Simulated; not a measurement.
Turn this script for the program through its Python package into the input file that the command-line program reads.

`mn3znc_bands.py`:
```python
import logging
import sys
import warnings

import dft as az
import numpy as np

logging.basicConfig(stream=sys.stdout, format='%(levelname)s %(message)s')
logger = logging.getLogger('mn3znc')
logger.setLevel(logging.INFO)

warnings.simplefilter('ignore', az.DeckWarning)

vectors = np.array([
    [3.875537, 0.0, 0.0],
    [0.0, 3.875537, 0.0],
    [0.0, 0.0, 3.875537],
])
structure = (
    az.Lattice.of(vectors)
    .atom('Mn', (0.0, 0.5, 0.5))
    .atom('Mn', (0.5, 0.5, 0.0))
    .atom('Mn', (0.5, 0.0, 0.5))
    .atom('Zn', (0.0, 0.0, 0.0))
    .atom('C', (0.5, 0.5, 0.5))
    .moments(Mn=4)
)

path = [
    ('G', (0.0, 0.0, 0.0)),
    ('X', (0.0, 0.5, 0.0)),
    ('M', (0.5, 0.5, 0.0)),
    ('G', (0.0, 0.0, 0.0)),
    ('R', (0.5, 0.5, 0.5)),
    ('X', (0.0, 0.5, 0.0)),
]
calculation = (
    structure.calculation()
    .functional('pbesol')
    .pseudopotentials('paw')
    .basis(470, xc_grid=3)
    .accuracy('medium')
    .kpoints(6, 6, 6)
    .occupations('gaussian')
    .spin('collinear')
    .mixing('broyden', preconditioner='kerker')
    .band_structure([point for _, point in path], intervals=10)
    .scf(extra_bands=10)
    .stress()
)
try:
    out = calculation.run(threads=1, pin='off')
except az.NonConvergedError as error:
    sys.exit(f'no convergence: {error}')
except az.RefusalError as error:
    sys.exit(f'input refused: {error}')
report = out.report

logger.info(f'free energy      {report["free_energy_ev"]:.5f} eV')
logger.info(f'per atom         {report["free_energy_ev"] / len(out.lattice.sites):.5f} eV')
logger.info(f'SCF iterations   {report["n_iterations"]}  (converged: {report["converged"]})')

principal = np.linalg.eigvalsh(np.array(report['stress_gpa']))
mises = np.sqrt(0.5 * sum((principal[i] - principal[i - 1]) ** 2 for i in range(3)))
print('principal stresses (GPa, compression positive):', np.round(principal, 3))
logger.info(f'mean {principal.mean():.3f} GPa, von Mises {mises:.3f} GPa, PV = {principal.mean() * report["setup"]["cell_volume_ang3"] / 160.21766:.4f} eV')

bands = out.band_structure()
fermi = bands.fermi_energy_ev
logger.info(f'zero of the bands: {fermi:.3f} eV, the Fermi level found on the SCF mesh')
for spin, channel in enumerate(bands.channels):
    levels = channel.eigenvalues_ev - fermi
    crossing = [b for b in range(levels.shape[1]) if levels[:, b].min() < 0 < levels[:, b].max()]
    print(f'channel {spin}: bands that cross the Fermi level on this path:', [b + 1 for b in crossing] or 'none')
    shown = crossing or sorted(np.argsort(np.abs(levels).min(axis=0))[:2])
    for k, row in zip(bands.kpoints_frac, levels[:, shown]):
        print(f'{k[0]:7.3f} {k[1]:7.3f} {k[2]:7.3f}  ', ' '.join(f'{e:8.3f}' for e in row))
```

```console
$ python mn3znc_bands.py
INFO free energy      -15133.94968 eV
INFO per atom         -3026.78994 eV
INFO SCF iterations   16  (converged: True)
principal stresses (GPa, compression positive): [-8.945 -8.945 -8.945]
INFO mean -8.945 GPa, von Mises 0.000 GPa, PV = -3.2497 eV
INFO zero of the bands: 15.054 eV, the Fermi level found on the SCF mesh
channel 0: bands that cross the Fermi level on this path: [34, 35, 36]
  0.000   0.000   0.000      0.012    0.012    0.012
  0.000   0.050   0.000      0.012    0.030    0.030
  0.000   0.100   0.000      0.012    0.084    0.084
  0.000   0.150   0.000      0.012    0.174    0.174
  0.000   0.200   0.000      0.012    0.294    0.294
  0.000   0.250   0.000      0.012    0.435    0.435
  0.000   0.300   0.000      0.012    0.584    0.584
  0.000   0.350   0.000      0.013    0.723    0.723
  0.000   0.400   0.000      0.013    0.836    0.836
  0.000   0.450   0.000      0.013    0.911    0.911
  0.000   0.500   0.000      0.013    0.937    0.937
  0.050   0.500   0.000     -0.026    0.931    0.983
  0.100   0.500   0.000     -0.125    0.912    1.100
  0.150   0.500   0.000     -0.256    0.878    1.258
  0.200   0.500   0.000     -0.397    0.829    1.434
  0.250   0.500   0.000     -0.541    0.771    1.613
  0.300   0.500   0.000     -0.678    0.712    1.553
  0.350   0.500   0.000     -0.548    0.659    1.184
  0.400   0.500   0.000     -0.408    0.620    0.883
  0.450   0.500   0.000     -0.292    0.596    0.670
  0.500   0.500   0.000     -0.242    0.588    0.588
  0.450   0.450   0.000     -0.331    0.590    0.754
  0.400   0.400   0.000     -0.487    0.597    1.131
  0.350   0.350   0.000     -0.593    0.603    1.585
  0.300   0.300   0.000     -0.504    0.599    1.420
  0.250   0.250   0.000     -0.356    0.569    1.092
  0.200   0.200   0.000     -0.228    0.493    0.760
  0.150   0.150   0.000     -0.125    0.356    0.457
  0.100   0.100   0.000     -0.050    0.182    0.216
  0.050   0.050   0.000     -0.004    0.051    0.063
  0.000   0.000   0.000      0.012    0.012    0.012
  0.050   0.050   0.050     -0.013    0.084    0.084
  0.100   0.100   0.100     -0.048    0.306    0.306
  0.150   0.150   0.150     -0.071    0.594    0.594
  0.200   0.200   0.200     -0.091    0.829    0.829
  0.250   0.250   0.250     -0.110    0.944    0.944
  0.300   0.300   0.300     -0.128    0.909    0.909
  0.350   0.350   0.350     -0.144    0.698    0.698
  0.400   0.400   0.400     -0.157    0.343    0.343
  0.450   0.450   0.450     -0.164   -0.017   -0.017
  0.500   0.500   0.500     -0.167   -0.167   -0.167
  0.450   0.500   0.450     -0.172   -0.082   -0.048
  0.400   0.500   0.400     -0.187    0.091    0.297
  0.350   0.500   0.350     -0.212    0.242    0.794
  0.300   0.500   0.300     -0.245    0.345    1.383
  0.250   0.500   0.250     -0.280    0.424    2.038
  0.200   0.500   0.200     -0.303    0.512    1.940
  0.150   0.500   0.150     -0.284    0.628    1.654
  0.100   0.500   0.100     -0.191    0.765    1.340
  0.050   0.500   0.050     -0.058    0.887    1.061
  0.000   0.500   0.000      0.013    0.937    0.937
channel 1: bands that cross the Fermi level on this path: [27, 28]
  0.000   0.000   0.000     -1.176    1.097
  0.000   0.050   0.000     -1.159    1.086
  0.000   0.100   0.000     -1.108    1.039
  0.000   0.150   0.000     -1.025    0.940
  0.000   0.200   0.000     -0.911    0.805
  0.000   0.250   0.000     -0.773    0.671
  0.000   0.300   0.000     -0.615    0.564
  0.000   0.350   0.000     -0.451    0.491
  0.000   0.400   0.000     -0.296    0.446
  0.000   0.450   0.000     -0.180    0.423
  0.000   0.500   0.000     -0.136    0.415
  0.050   0.500   0.000     -0.143    0.412
  0.100   0.500   0.000     -0.161    0.396
  0.150   0.500   0.000     -0.175    0.355
  0.200   0.500   0.000     -0.172    0.287
  0.250   0.500   0.000     -0.145    0.187
  0.300   0.500   0.000     -0.099    0.037
  0.350   0.500   0.000     -0.096   -0.046
  0.400   0.500   0.000     -0.206    0.002
  0.450   0.500   0.000     -0.281    0.035
  0.500   0.500   0.000     -0.308    0.046
  0.450   0.450   0.000     -0.260    0.008
  0.400   0.400   0.000     -0.137   -0.098
  0.350   0.350   0.000     -0.249    0.034
  0.300   0.300   0.000     -0.426    0.233
  0.250   0.250   0.000     -0.612    0.448
  0.200   0.200   0.000     -0.792    0.661
  0.150   0.150   0.000     -0.952    0.835
  0.100   0.100   0.000     -1.075    0.981
  0.050   0.050   0.000     -1.151    1.079
  0.000   0.000   0.000     -1.176    1.097
  0.050   0.050   0.050     -1.155    1.070
  0.100   0.100   0.100     -1.115    0.928
  0.150   0.150   0.150     -1.050    0.652
  0.200   0.200   0.200     -0.908    0.485
  0.250   0.250   0.250     -0.697    0.434
  0.300   0.300   0.300     -0.463    0.424
  0.350   0.350   0.350     -0.250    0.313
  0.400   0.400   0.400     -0.093    0.169
  0.450   0.450   0.450     -0.010    0.038
  0.500   0.500   0.500     -0.031   -0.031
  0.450   0.500   0.450      0.004    0.012
  0.400   0.500   0.400     -0.019    0.047
  0.350   0.500   0.350     -0.070    0.126
  0.300   0.500   0.300     -0.130    0.232
  0.250   0.500   0.250     -0.183    0.304
  0.200   0.500   0.200     -0.213    0.337
  0.150   0.500   0.150     -0.210    0.372
  0.100   0.500   0.100     -0.183    0.395
  0.050   0.500   0.050     -0.150    0.410
  0.000   0.500   0.000     -0.136    0.415
```

`input.yaml`:
```yaml
crystal:
  lattice:
    - [3.875537, 0.0, 0.0]
    - [0.0, 3.875537, 0.0]
    - [0.0, 0.0, 3.875537]
  atoms:
    - { symbol: Mn, position: [0.0, 0.5, 0.5] }
    - { symbol: Mn, position: [0.5, 0.5, 0.0] }
    - { symbol: Mn, position: [0.5, 0.0, 0.5] }
    - { symbol: Zn, position: [0.0, 0.0, 0.0] }
    - { symbol: C, position: [0.5, 0.5, 0.5] }
accuracy: medium
basis:
  ecutwfc: 470.0
  xc_grid: 3
kpoints:
  mp_grid: { grid: [6, 6, 6] }
  band_path:
    path:
      - [0.0, 0.0, 0.0]
      - [0.0, 0.5, 0.0]
      - [0.5, 0.5, 0.0]
      - [0.0, 0.0, 0.0]
      - [0.5, 0.5, 0.5]
      - [0.0, 0.5, 0.0]
    npoints: 10
hamiltonian:
  xc: pbesol
  pseudopotentials: { kind: paw }
magnetization:
  spin_polarized: true
  per_species: { Mn: 4.0 }
scf:
  n_extra_bands: 10
  mixing: { algorithm: broyden, preconditioner: kerker }
  occupations: { method: gaussian }
output:
  stress: true
```

On the command line:
```console
$ dft run input.yaml --threads 1 --pin off --max-ram 3072MiB --backend cpu --events-out ev --progress --plain --runs-dir out
Warning: the band count 41 (scf.n_extra_bands) hosts the net moment |M| = 12.0000 μB (N_el = 61) but caps the reachable moment at 2·n_bands − N_el = 21.0000 μB, below the 44 bands that the automatic rule leaves for it — a moment growing past the seed, or the majority channel's smearing tail, pins there with fewer empty majority states than that count leaves; raise or omit scf.n_extra_bands unless the cap is intended
scf.n_extra_bands = 10 over 31 filled bands (N_el = 61.0): the run solves 41 bands
Engine: dft, aarch64-unknown-linux-gnu
Pseudopotentials: kind: paw
Pseudopotential: Mn, paw, valence charge 15, recommended cutoff 420 eV (normal), Mn.paw
Pseudopotential: Zn, paw, valence charge 12, recommended cutoff 420 eV (normal), Zn.paw
Pseudopotential: C, paw, valence charge 4, recommended cutoff 420 eV (normal), C.paw
Functional definition: PBEsol
  exchange = pbesol_x
  correlation = pbesol_c
Crystal: 5 atoms, lattice volume = 58.210 Å³
Basis set: ecut = 470 eV, 1357 PW (Γ), exchange–correlation on 90×90×90 points (27 copies of the dense FFT grid, shifted against one another)
Bands: 41, of which v1, the nominal top of the filled ones, is band 31 counted from 1 (30 counted from 0)
Symmetry: 48 space group operations
Space group: Pm-3m (ITA 221), of the structure as read, at distance tolerance 3.9e-5 Å
Magnetic group: BNS 221.92 (UNI 1594), of the structure as read, at distance tolerance 3.9e-5 Å
k-points: 20 of 216
Non-local potential: Mn, projectors of the file, l = 0: 3, l = 1: 2, l = 2: 3, l = 3: 1
Non-local potential: Zn, projectors of the file, l = 0: 2, l = 1: 2, l = 2: 3, l = 3: 1
Non-local potential: C, projectors of the file, l = 0: 2, l = 1: 2, l = 2: 1
PAW form: soft (Blöchl's): semilocal exchange-correlation on the pseudo side does not see the compensation charge
PAW frozen core: Mn, regenerated for the run's functional, and the local potential with it (the file was generated under x = pbe(κ = 0.804, μ = 0.2195149727645171), c = pbe(β = 0.06672455060314922))
PAW frozen core: Zn, regenerated for the run's functional, and the local potential with it (the file was generated under x = pbe(κ = 0.804, μ = 0.2195149727645171), c = pbe(β = 0.06672455060314922))
PAW frozen core: C, regenerated for the run's functional, and the local potential with it (the file was generated under x = pbe(κ = 0.804, μ = 0.2195149727645171), c = pbe(β = 0.06672455060314922))
PAW one-centre angular grid: Mn, 590 points (default); XC on 64 Gauss nodes
PAW one-centre angular grid: Zn, 590 points (default); XC on 64 Gauss nodes
PAW one-centre angular grid: C, 110 points (default); XC on 64 Gauss nodes
Initial density: superposition of atomic densities (chi_scale 0.1, normalization cell, long waves kept (reshape's long-wave potential 0.01 eV rms))
Starting moments: Σ|m| = 12 μB on 3 of 5 sites
Initial wavefunctions: pseudopotential atomic-orbital guess
Functional: x = pbesol(κ = 0.804, μ = 0.12345679012345678), c = pbesol(β = 0.046)
spin=Collinear: Kerker preconditioning applied to the charge; magnetization (m = ρ↑ − ρ↓) channel mixes plain (no charge-response kernel on spin).
SCF iter   1: F=—  HF=-15135.176045 eV  |F-HF|=—  |Δ(HF+E_count)|=         —  Δρ=1.47e-1 (↑1.47e-1 ↓1.01e-1)  dr2=7.00e0  dr2_m=7.23e0  M=6.850 μB ∫|m|=7.351 μB  β_m=0.70  ethr=3.10e-3  ⟨swp⟩=5.8  Hψ=5404  notcnv=0
Mixer restart at iter 1: flushing history
SCF iter   2: F=—  HF=-15132.841940 eV  |F-HF|=—  |Δ(HF+E_count)|=    2.33e0  Δρ=4.21e-2 (↑4.21e-2 ↓3.78e-2)  dr2=2.03e0  dr2_m=6.13e-1  M=6.721 μB ∫|m|=7.308 μB  β_m=1.00  ethr=3.10e-3  ⟨swp⟩=2.6  Hψ=3012  notcnv=0  defer=67  κ⁻¹=1.0e0(r=1)
SCF iter   3: F=—  HF=-15132.840312 eV  |F-HF|=—  |Δ(HF+E_count)|=   1.63e-3  Δρ=1.62e-2 (↑1.62e-2 ↓1.29e-2)  dr2=8.70e-1  dr2_m=6.20e-3  M=6.791 μB ∫|m|=7.446 μB  β_m=1.00  ethr=3.10e-3  ⟨swp⟩=2.0  Hψ=2277  notcnv=0  defer=68  κ⁻¹=1.1e-2(r=2)
SCF iter   4: F=—  HF=-15133.784408 eV  |F-HF|=—  |Δ(HF+E_count)|=   9.44e-1  Δρ=9.42e-3 (↑8.28e-3 ↓9.42e-3)  dr2=3.82e-1  dr2_m=1.69e-3  M=6.940 μB ∫|m|=7.644 μB  β_m=1.00  ethr=1.43e-3  ⟨swp⟩=2.8  Hψ=2507  notcnv=0  defer=67  κ⁻¹=3.8e-3(r=3)
SCF iter   5: F=—  HF=-15133.992407 eV  |F-HF|=—  |Δ(HF+E_count)|=   2.08e-1  Δρ=5.77e-3 (↑5.23e-3 ↓5.77e-3)  dr2=1.07e-1  dr2_m=2.95e-4  M=6.986 μB ∫|m|=7.730 μB  β_m=1.00  ethr=6.26e-4  ⟨swp⟩=2.7  Hψ=2705  notcnv=0  defer=64  κ⁻¹=6.8e-4(r=4)
SCF iter   6: F=—  HF=-15133.842590 eV  |F-HF|=—  |Δ(HF+E_count)|=         —  Δρ=4.81e-3 (↑4.81e-3 ↓3.85e-3)  dr2=1.89e-2  dr2_m=5.43e-4  M=6.945 μB ∫|m|=7.676 μB  β_m=1.00  ethr=1.76e-4  ⟨swp⟩=2.0  Hψ=3009  notcnv=0  defer=63
Mixer restart at iter 6: flushing history
SCF iter   7: F=—  HF=-15133.888065 eV  |F-HF|=—  |Δ(HF+E_count)|=   4.55e-2  Δρ=3.54e-3 (↑3.54e-3 ↓3.26e-3)  dr2=1.39e-2  dr2_m=6.86e-5  M=6.931 μB ∫|m|=7.654 μB  β_m=1.00  ethr=3.11e-5  ⟨swp⟩=2.0  Hψ=2261  notcnv=0  defer=63  κ⁻¹=1.0e0(r=1)
SCF iter   8: F=—  HF=-15133.945469 eV  |F-HF|=—  |Δ(HF+E_count)|=   5.74e-2  Δρ=1.89e-3 (↑1.19e-3 ↓1.89e-3)  dr2=5.58e-3  dr2_m=8.90e-5  M=6.914 μB ∫|m|=7.631 μB  β_m=1.00  ethr=2.27e-5  ⟨swp⟩=2.0  Hψ=2914  notcnv=0  defer=63  κ⁻¹=2.3e-2(r=2)
SCF iter   9: F=—  HF=-15133.949481 eV  |F-HF|=—  |Δ(HF+E_count)|=   4.01e-3  Δρ=6.48e-4 (↑6.48e-4 ↓3.82e-4)  dr2=7.16e-4  dr2_m=3.98e-5  M=6.930 μB ∫|m|=7.663 μB  β_m=1.00  ethr=9.15e-6  ⟨swp⟩=2.0  Hψ=2137  notcnv=0  defer=63  κ⁻¹=2.2e-3(r=3)
SCF iter  10: F=—  HF=-15133.949661 eV  |F-HF|=—  |Δ(HF+E_count)|=   1.80e-4  Δρ=3.58e-4 (↑1.73e-4 ↓3.58e-4)  dr2=7.66e-5  dr2_m=1.51e-5  M=6.933 μB ∫|m|=7.666 μB  β_m=1.00  ethr=1.17e-6  ⟨swp⟩=2.0  Hψ=2369  notcnv=0  defer=63  κ⁻¹=4.4e-4(r=4)
SCF iter  11: F=—  HF=-15133.949496 eV  |F-HF|=—  |Δ(HF+E_count)|=   1.65e-4  Δρ=1.07e-4 (↑1.07e-4 ↓1.07e-4)  dr2=2.86e-5  dr2_m=1.54e-7  M=6.928 μB ∫|m|=7.656 μB  β_m=1.00  ethr=1.26e-7  ⟨swp⟩=2.3  Hψ=2591  notcnv=0  defer=63  κ⁻¹=2.3e-4(r=5)
SCF iter  12: F=—  HF=-15133.949635 eV  |F-HF|=—  |Δ(HF+E_count)|=   1.39e-4  Δρ=6.35e-5 (↑5.56e-5 ↓6.35e-5)  dr2=7.56e-6  dr2_m=1.06e-7  M=6.928 μB ∫|m|=7.655 μB  β_m=1.00  ethr=4.69e-8  ⟨swp⟩=2.2  Hψ=2492  notcnv=0  defer=63  κ⁻¹=2.0e-4(r=6)
SCF iter  13: F=—  HF=-15133.949674 eV  |F-HF|=—  |Δ(HF+E_count)|=   3.87e-5  Δρ=3.34e-5 (↑3.07e-5 ↓3.34e-5)  dr2=1.41e-6  dr2_m=1.12e-8  M=6.927 μB ∫|m|=7.656 μB  β_m=1.00  ethr=1.24e-8  ⟨swp⟩=2.0  Hψ=2689  notcnv=0  defer=63  κ⁻¹=2.4e-5(r=7)
SCF iter  14: F=—  HF=-15133.949675 eV  |F-HF|=—  |Δ(HF+E_count)|=   8.46e-7  Δρ=1.45e-5 (↑1.45e-5 ↓1.27e-5)  dr2=1.82e-7  dr2_m=1.09e-8  M=6.928 μB ∫|m|=7.656 μB  β_m=1.00  ethr=2.32e-9  ⟨swp⟩=2.0  Hψ=2873  notcnv=0  defer=63  κ⁻¹=5.6e-6(r=8)
SCF iter  15: F=—  HF=-15133.949676 eV  |F-HF|=—  |Δ(HF+E_count)|=   8.05e-7  Δρ=6.83e-6 (↑6.75e-6 ↓6.83e-6)  dr2=5.93e-8  dr2_m=1.18e-9  M=6.928 μB ∫|m|=7.656 μB  β_m=1.00  ethr=2.98e-10  ⟨swp⟩=2.0  Hψ=2871  notcnv=0  defer=63  κ⁻¹=1.2e-6(r=8)
SCF iter  16: F=-15133.949676 eV  HF=-15133.949676 eV  |F-HF|=6.08e-9  |Δ(HF+E_count)|=   1.48e-7  Δρ=4.41e-6 (↑4.41e-6 ↓2.50e-6)  dr2=1.56e-8  dr2_m=2.54e-9  M=6.928 μB ∫|m|=7.656 μB  ethr=9.72e-11  ⟨swp⟩=8.4  Hψ=6563  notcnv=0
SCF 1 converged in 16 iterations: F = -15133.949676 eV  dr2 = 1.56e-8
  greatest PAW one-centre occupation: 1.001 electrons in one spin orbital (limit 2), on the Mn atom at site 2 (counted from 0), in its partial waves of l = 1
this state was not tested for a lower state beside it, because the mixer in use, unlike msr1, does not test its closes by its own steps (another_mixer; see scf.mixing.algorithm and scf.lower_state_search)
NSCF: frozen V_eff on 51 k-points
SCF converged after 16 iterations
Magnetization: 6.9277 μB (33.9639 up, 27.0361 down)
Absolute magnetization: 7.6560 μB (∫|ρ↑−ρ↓|, with the PAW one-centre terms)
Spin contamination: 0.1380 ħ² per cell (⟨S²⟩ above its minimum at these occupations)
Per-site moments (μB) at R_I (Å): [(2.074997399965845, 0.79932950625), (2.0749973999658464, 0.79932950625), (2.074997399965845, 0.79932950625), (-0.07010552850124806, 1.1304226285437398), (-0.16581662455577634, 0.79932950625)]
Free energy (F): -15133.949676 eV
Harris-Foulkes:  -15133.949676 eV  (|F-HF|=6.08e-9)
Internal energy: -15133.937637 eV  (E = F + TS)
E sigma→0 (E₀):  -15133.943656 eV
Entropy (-TS):   -0.012038 eV (-2.408 meV/atom)
Fermi energy:    15.054285 eV
--- Per-component energies (eV) ---
  E_band       = -575.649688
  E_kinetic    = 1138.656763
  E_local      = -7128.271029  (includes V_loc(G=0)·N_el)
  E_nonlocal   = 1367.491668
  E_hartree    = 2943.338024
  E_xc         = -524.802744
  E_vxc        = -550.807607  (∫ρ·V_xc dr)
  E_paw        = -5693.482309  (= ΣΔE_a)
  E_vpaw       = -1289.385741  (= ΣTr[D̂ρ^β])
  E_aug_tail   = -0.000246  (compensation charges beyond the density's cutoff)
  E_ewald      = -7238.195171
  E_core_change = 1.327406  (= ΣΔE_core)
  E_smearing   = -0.012038  (= −TS)
  E_closure    = 0.000000  (closes the sum)
  Σ components = -15133.949676   (vs F -15133.949676, Δ=0.00e0)
--- Stress (GPa, compression-positive) ---
       -8.944569      -0.000000       0.000000
        0.000000      -8.944569      -0.000000
        0.000000      -0.000000      -8.944569
  P = ⅓ Tr σ = -8.9446 GPa (-89.446 kbar)
--- Band table (eV; the first three rows and the last of 40) ---
  k-point 0 ↑: bands = ["-65.0534", "-65.0065", "-65.0065", "-34.0418", "-34.0418", "-34.0418", "-33.8566", "-33.8566", "-33.8566", "-33.8226", "-33.8226", "-33.8226", "1.7691", "7.7731", "8.0134", "8.0134", "8.1417", "8.1417", "8.1417", "11.6782", "11.6782", "11.6782", "12.0889", "12.0889", "12.0889", "12.2046", "12.2046", "13.8534", "13.8534", "13.8534", "13.9363", "13.9363", "14.9130", "15.0660", "15.0660", "15.0660", "18.6478", "19.2184", "19.2184", "19.2184", "21.8197"]
  k-point 1 ↑: bands = ["-65.0506", "-65.0093", "-65.0065", "-34.0354", "-34.0354", "-34.0302", "-33.8588", "-33.8588", "-33.8572", "-33.8352", "-33.8268", "-33.8268", "1.9563", "7.8946", "8.0419", "8.0982", "8.1499", "8.1499", "8.1543", "11.0247", "11.4300", "11.4300", "11.7030", "12.1433", "12.1433", "12.1584", "12.3509", "13.7971", "13.8553", "13.8553", "13.9346", "14.0294", "14.7841", "15.0663", "15.2650", "15.2650", "18.3860", "19.2177", "19.5111", "19.5111", "21.8894"]
  k-point 2 ↑: bands = ["-65.0435", "-65.0165", "-65.0065", "-34.0212", "-34.0212", "-34.0010", "-33.8667", "-33.8660", "-33.8660", "-33.8582", "-33.8338", "-33.8338", "2.3954", "7.8361", "8.0980", "8.1664", "8.1664", "8.1798", "8.4482", "10.0047", "11.1148", "11.1148", "11.5583", "11.7573", "12.0946", "12.0946", "12.7345", "13.5968", "13.6798", "13.8196", "13.8196", "13.9172", "14.4486", "15.0669", "15.7326", "15.7326", "18.4858", "19.1579", "20.1075", "20.1075", "22.1267"]
  k-point 19 ↓: bands = ["-62.4481", "-62.4481", "-62.4481", "-31.9862", "-31.6593", "-31.6593", "-31.2878", "-31.2878", "-31.2878", "-31.1087", "-31.1087", "-31.1087", "4.5104", "7.8124", "7.8124", "7.8124", "8.3685", "8.3685", "9.1303", "9.1303", "9.1303", "10.5793", "13.9235", "13.9235", "13.9235", "15.0233", "15.0233", "15.0233", "15.0762", "15.0762", "15.0762", "16.7499", "16.7499", "17.2589", "17.2589", "17.2589", "19.3486", "19.3486", "19.3486", "19.3643", "26.3907"]
```

The settings weren't tested for convergence. Other magnetic orders than the one started from may lie lower. For a metal this k-point mesh is coarse: on a finer one energies can move by several to tens of meV an atom and pressures by half a GPa or more, differences at one mesh by less. At these settings the cell as given stands under about -9 GPa, so it isn't at this functional's equilibrium volume. The structure comes from a database of computed cells and needn't be a stable or known phase. Gaps and levels are Kohn-Sham values on a finite set of k-points. The script silences the warnings on its input, which a real study should read. It ran for 18 s on 1 thread of Arm Neoverse V2 (shared host), peak memory 0.53 GiB.

(Lines on the test bed's own set-up are left out of the output.)
